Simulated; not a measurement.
# Cs$_{2}$TiCl$_{6}$, a database entry at a rescaled volume

```
CELL_PARAMETERS angstrom
0.00000 5.16548 5.16548
5.16548 0.00000 5.16548
5.16548 5.16548 0.00000
ATOMIC_POSITIONS crystal
Ti 0.00000 0.00000 0.00000
Cs 0.25000 0.25000 0.25000
Cs 0.75000 0.75000 0.75000
Cl 0.77000 0.23000 0.23000
Cl 0.23000 0.77000 0.23000
Cl 0.23000 0.77000 0.77000
Cl 0.77000 0.23000 0.77000
Cl 0.23000 0.23000 0.77000
Cl 0.77000 0.77000 0.23000
```

The numbers come from plane-wave PAW DFT: r2SCAN, no spin polarisation, 500 eV, 5×5×5 Γ-centred k points, fermi-dirac occupations (width 0.1 eV). Nothing was relaxed.

(1) What do density and ELF say about some of the short contacts?

(2) Metal or insulator? Give the gap.

(3) What is the formation energy?

(4) How is the charge shared?

(5) Which orbitals make up the band edges?

Origin: a database entry at a rescaled volume.

## Answers

(1) Ti–Cl at 2.38 Å: least valence density 0.48 e/Å³ and ELF 0.25 there. Cs–Cl at 3.66 Å: least valence density 0.05 e/Å³ and ELF 0.03 there, a closed-shell (ionic or weak) contact. These are pseudo-fields; inside the PAW spheres they differ from the all-electron ones.

(2) The gap is 2.48 eV, indirect (the least direct gap found is 2.50 eV).

(3) -2.16 eV an atom against the elements' usual phases (free molecules for gases, crystals otherwise, with no correction for O₂ or N₂), so it is bound against them; other compounds may still compete. Relaxing would lower it.

(4) Bader charges in e: Cs +0.89, Ti +2.12, Cl -0.65. In the mean Ti gives up most and Cl takes most.

(5) Within 0.7 eV of the edges, the states project mainly on Cl p (98 %) below the gap and on Ti d (82 %) and Cl p (16 %) above it.

The run behind this (9 atoms in its input) took 1.9 min (wall time) on one thread (processor not recorded). The program was a development build.
